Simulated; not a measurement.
# Trial inputs on Li2MnO2

All trials start from this input:

```yaml
crystal:
  lattice:
    - [3.1949994955, 0.0, 0.0]
    - [-1.5974997478, 2.7669507282, 0.0]
    - [0.0, 0.0, 5.303]
  atoms:
    - { symbol: Li, position: [0.6666666667, 0.3333333333, 0.391] }
    - { symbol: Li, position: [0.3333333333, 0.6666666667, 0.609] }
    - { symbol: Mn, position: [0.0, 0.0, 0.0], spin: 4.0 }
    - { symbol: O, position: [0.3333333333, 0.6666666667, 0.249] }
    - { symbol: O, position: [0.6666666667, 0.3333333333, 0.751] }
basis:
  ecutwfc: 420
kpoints:
  mp_grid: { grid: [6, 6, 4] }
hamiltonian:
  xc: pbe
scf:
  occupations: { method: gaussian, width: 0.1 }
  lower_state_search: "off"
output:
  forces: true
  stress: true
  eigenvalues: true
  populations: true
magnetization:
  spin_polarized: true
```

Command:

```bash
dft run input.yaml --threads 1 --pin off --max-ram 1331MiB --backend cpu --events-out ev --progress --plain --runs-dir out
```

The run converges in 12 SCF iterations on 24 irreducible k-points: pressure 0.06 GPa, largest force 0.933 eV/Å, gap on the sampled k-points 1.23 eV, cell moment 5.00 μB.

Settings here are deliberately varied, not converged. Each trial's input is given as a difference from the reference's; energies are extrapolated to zero smearing where there is one, and pressure is positive in compression. Charged cells sit in a uniform background, and their pressures hang on that convention.

Trial 1:

```diff
 crystal:
   atoms:
-    - { symbol: Li, position: [0.6666666667, 0.3333333333, 0.391] }
-    - { symbol: Li, position: [0.3333333333, 0.6666666667, 0.609] }
-    - { symbol: Mn, position: [0.0, 0.0, 0.0], spin: 4.0 }
-    - { symbol: O, position: [0.3333333333, 0.6666666667, 0.249] }
-    - { symbol: O, position: [0.6666666667, 0.3333333333, 0.751] }
+    - { symbol: Li, position: [1.0956666667, 0.8563333333, 1.34] }
+    - { symbol: Li, position: [0.7623333333, 1.1896666667, 1.558] }
+    - { symbol: Mn, position: [0.429, 0.523, 0.949], spin: 4.62 }
+    - { symbol: O, position: [0.7623333333, 1.1896666667, 1.198], spin: 0.15 }
+    - { symbol: O, position: [1.0956666667, 0.8563333333, 1.7], spin: 0.15 }
+total_charge: -0.5
 kpoints:
-  mp_grid: { grid: [6, 6, 4] }
+  mp_grid: { grid: [3, 3, 1] }
 hamiltonian:
+  dispersion: d4
 scf:
-  occupations: { method: gaussian, width: 0.1 }
+  occupations: { method: fixed }
+  mixing: { algorithm: broyden, beta: 0.37, ndim: 1, globalisation: backtrack }
+  max_iter: 74
```

What happens?

The program refuses the input:

```text
Error: inconsistent input (total_charge, scf.occupations.method): -0.5 gives a fractional electron count (33.500) which fixed/explicit occupations and the σ = 0 step fill (a smearing width below the step floor) cannot realise — use a smearing method with a finite width, such as fermi_dirac, or give a charge that leaves a whole count
```

Next try, with these keys changed back:

```diff
 scf:
-  occupations: { method: fixed }
+  occupations: { method: gaussian, width: 0.1 }
```

The run converges in 23 SCF iterations on 3 irreducible k-points: pressure -10.90 GPa (with the neutralising background of the charged cell), largest force 1.143 eV/Å, no gap, cell moment 4.72 μB. It warns that the state wasn't tested for a lower one.

Trial 2:

```diff
 crystal:
   atoms:
-    - { symbol: Mn, position: [0.0, 0.0, 0.0], spin: 4.0 }
-    - { symbol: O, position: [0.3333333333, 0.6666666667, 0.249] }
-    - { symbol: O, position: [0.6666666667, 0.3333333333, 0.751] }
+    - { symbol: Mn, position: [0.0, 0.0, 0.0], spin: 4.62 }
+    - { symbol: O, position: [0.3333333333, 0.6666666667, 0.249], spin: 0.15 }
+    - { symbol: O, position: [0.6666666667, 0.3333333333, 0.751], spin: 0.15 }
 hamiltonian:
-  xc: pbe
+  xc: pbesol
+  dispersion: d3bj
 scf:
+  convergence: { dr2_threshold: "1e-9 eV" }
```

What happens?

The run converges in 14 SCF iterations on 24 irreducible k-points: pressure -7.40 GPa, largest force 0.952 eV/Å, gap on the sampled k-points 1.14 eV, cell moment 5.00 μB. It warns that the SCF threshold is loose for the stress.

Trial 3:

```diff
 crystal:
   atoms:
-    - { symbol: Mn, position: [0.0, 0.0, 0.0], spin: 4.0 }
-    - { symbol: O, position: [0.3333333333, 0.6666666667, 0.249] }
-    - { symbol: O, position: [0.6666666667, 0.3333333333, 0.751] }
+    - { symbol: Mn, position: [0.0, 0.0, 0.0], spin: 4.62 }
+    - { symbol: O, position: [0.3333333333, 0.6666666667, 0.249], spin: 0.15 }
+    - { symbol: O, position: [0.6666666667, 0.3333333333, 0.751], spin: 0.15 }
 hamiltonian:
-  xc: pbe
+  xc: rpbe
```

What does the program give?

The run converges in 14 SCF iterations on 24 irreducible k-points: pressure 4.32 GPa, largest force 0.941 eV/Å, gap on the sampled k-points 1.38 eV, cell moment 5.00 μB. Forces of RPBE on these PAW sets can be off by 10 %.

Trial 4 (volume scaled):

```diff
 crystal:
   lattice:
-    - [3.1949994955, 0.0, 0.0]
-    - [-1.5974997478, 2.7669507282, 0.0]
-    - [0.0, 0.0, 5.303]
+    - [3.027707946, 0.0, 0.0]
+    - [-1.513853973, 2.6220719964, 0.0]
+    - [0.0, 0.0, 5.0253326362]
   atoms:
-    - { symbol: Mn, position: [0.0, 0.0, 0.0], spin: 4.0 }
-    - { symbol: O, position: [0.3333333333, 0.6666666667, 0.249] }
-    - { symbol: O, position: [0.6666666667, 0.3333333333, 0.751] }
+    - { symbol: Mn, position: [0.0, 0.0, 0.0], spin: 4.62 }
+    - { symbol: O, position: [0.3333333333, 0.6666666667, 0.249], spin: 0.15 }
+    - { symbol: O, position: [0.6666666667, 0.3333333333, 0.751], spin: 0.15 }
+  symmetry: { detect: false }
 kpoints:
-  mp_grid: { grid: [6, 6, 4] }
+  mp_grid: { grid: [4, 2, 1] }
 output:
-  forces: true
+  forces: false
```

What happens?

The run converges in 12 SCF iterations on 6 irreducible k-points: energy 127 meV per atom above the reference, pressure 25.69 GPa, gap on the sampled k-points 0.53 eV, cell moment 5.00 μB.

Trial 5 (volume scaled):

```diff
 crystal:
   lattice:
-    - [3.1949994955, 0.0, 0.0]
-    - [-1.5974997478, 2.7669507282, 0.0]
-    - [0.0, 0.0, 5.303]
+    - [3.2473858473, 0.0, 0.0]
+    - [-1.6236929237, 2.8123186396, 0.0]
+    - [0.0, 0.0, 5.3899498802]
   atoms:
-    - { symbol: Mn, position: [0.0, 0.0, 0.0], spin: 4.0 }
-    - { symbol: O, position: [0.3333333333, 0.6666666667, 0.249] }
-    - { symbol: O, position: [0.6666666667, 0.3333333333, 0.751] }
+    - { symbol: Mn, position: [0.0, 0.0, 0.0], spin: 4.62 }
+    - { symbol: O, position: [0.3333333333, 0.6666666667, 0.249], spin: 0.15 }
+    - { symbol: O, position: [0.6666666667, 0.3333333333, 0.751], spin: 0.15 }
 scf:
-  occupations: { method: gaussian, width: 0.1 }
+  occupations: { method: cold, width: "0.01 Ry" }
```

How does this run end?

The run converges in 13 SCF iterations on 24 irreducible k-points: energy 7.30 meV per atom above the reference, pressure -4.87 GPa, largest force 0.891 eV/Å, gap on the sampled k-points 1.40 eV, cell moment 5.00 μB. It warns that the state wasn't tested for a lower one.

Trial 6:

```diff
 crystal:
   atoms:
-    - { symbol: Mn, position: [0.0, 0.0, 0.0], spin: 4.0 }
-    - { symbol: O, position: [0.3333333333, 0.6666666667, 0.249] }
-    - { symbol: O, position: [0.6666666667, 0.3333333333, 0.751] }
+    - { symbol: Mn, position: [0.0, 0.0, 0.0], spin: 4.62 }
+    - { symbol: O, position: [0.3333333333, 0.6666666667, 0.249], spin: 0.15 }
+    - { symbol: O, position: [0.6666666667, 0.3333333333, 0.751], spin: 0.15 }
 hamiltonian:
-  xc: pbe
+  xc: blyp
 scf:
-  lower_state_search: "off"
+  lower_state_search: standard
```

What happens?

The run converges in 12 SCF iterations on 24 irreducible k-points: pressure 2.70 GPa, largest force 0.902 eV/Å, gap on the sampled k-points 1.09 eV, cell moment 5.00 μB. Forces of BLYP on these PAW sets can be off by 10 %.

Trial 7:

```diff
 kpoints:
-  mp_grid: { grid: [6, 6, 4] }
+  mp_grid: { grid: [3, 3, 1] }
 scf:
+  eigensolver: { kind: davidson, full_accuracy: true }
+  max_iter: 90
 magnetization:
+  magnetic_field: 100
```

What happens?

The run converges in 10 SCF iterations on 3 irreducible k-points: pressure -0.04 GPa, largest force 0.968 eV/Å, gap on the sampled k-points 1.56 eV, cell moment 5.00 μB (in the typed magnetic field).

Trial 8:

```diff
 crystal:
   atoms:
-    - { symbol: Mn, position: [0.0, 0.0, 0.0], spin: 4.0 }
-    - { symbol: O, position: [0.3333333333, 0.6666666667, 0.249] }
-    - { symbol: O, position: [0.6666666667, 0.3333333333, 0.751] }
+    - { symbol: Mn, position: [0.0, 0.0, 0.0], spin: 4.62 }
+    - { symbol: O, position: [0.3333333333, 0.6666666667, 0.249], spin: 0.15 }
+    - { symbol: O, position: [0.6666666667, 0.3333333333, 0.751], spin: 0.15 }
 basis:
-  ecutwfc: 420
+  ecutwfc: 510
```

What happens?

The run converges in 12 SCF iterations on 24 irreducible k-points: energy 2.83 meV per atom below the reference, pressure 0.04 GPa, largest force 0.933 eV/Å, gap on the sampled k-points 1.23 eV, cell moment 5.00 μB.

Trial 9:

```diff
 crystal:
   atoms:
-    - { symbol: Mn, position: [0.0, 0.0, 0.0], spin: 4.0 }
+    - { symbol: Mn, position: [0.0, 0.0, 0.0] }
 basis:
-  ecutwfc: 420
+  ecutwfc: 370
 kpoints:
-  mp_grid: { grid: [6, 6, 4] }
+  mp_grid: { grid: [3, 3, 1] }
 scf:
-  lower_state_search: "off"
+  mixing: { algorithm: msr1, beta: 0.64, ndim: 20 }
+  max_iter: 54
 output:
-  populations: true
 magnetization:
+  initial_magnetization: 5.0
```

How does this run end?

The run converges in 11 SCF iterations on 3 irreducible k-points: energy 22.4 meV per atom above the reference, pressure -0.16 GPa, largest force 0.969 eV/Å, gap on the sampled k-points 1.55 eV, cell moment 5.00 μB. It warns that the cutoff lies under the recommended one, 420 eV for these potentials.

Trial 10 (one atom moved):

```diff
 crystal:
   atoms:
-    - { symbol: Mn, position: [0.0, 0.0, 0.0], spin: 4.0 }
-    - { symbol: O, position: [0.3333333333, 0.6666666667, 0.249] }
-    - { symbol: O, position: [0.6666666667, 0.3333333333, 0.751] }
+    - { symbol: Mn, position: [0.0, 0.0, 0.0], spin: 4.62 }
+    - { symbol: O, position: [0.3333333333, 0.6666666667, 0.249], spin: 0.15 }
+    - { symbol: O, position: [0.6666666667, 0.3333333333, 0.7887145012], spin: 0.15 }
 basis:
-  ecutwfc: 420
+  ecutwfc: 330
 kpoints:
-  mp_grid: { grid: [6, 6, 4] }
+  mp_grid: { grid: [3, 3, 1] }
 hamiltonian:
-  xc: pbe
+  xc: revpbe
```

What does the program give?

The run converges in 15 SCF iterations on 3 irreducible k-points: pressure 5.74 GPa, largest force 1.863 eV/Å, gap on the sampled k-points 1.26 eV, cell moment 5.00 μB. It warns that the cutoff lies under the recommended one, 420 eV for these potentials. Forces of revPBE on these PAW sets can be off by 10 %.

Wall-clock times with 5 atoms in the input, where recorded: revPBE single point, 3.4 s; PBE single point (6 runs), 2.3 to 10 s each; PBE+D4 single point, 5.5 s; RPBE single point, 7.4 s; BLYP single point, 8.8 s; PBEsol+D3(BJ) single point, 9.2 s. They ran on one thread (processor not recorded). This isn't a like-for-like benchmark. The program was a development build.
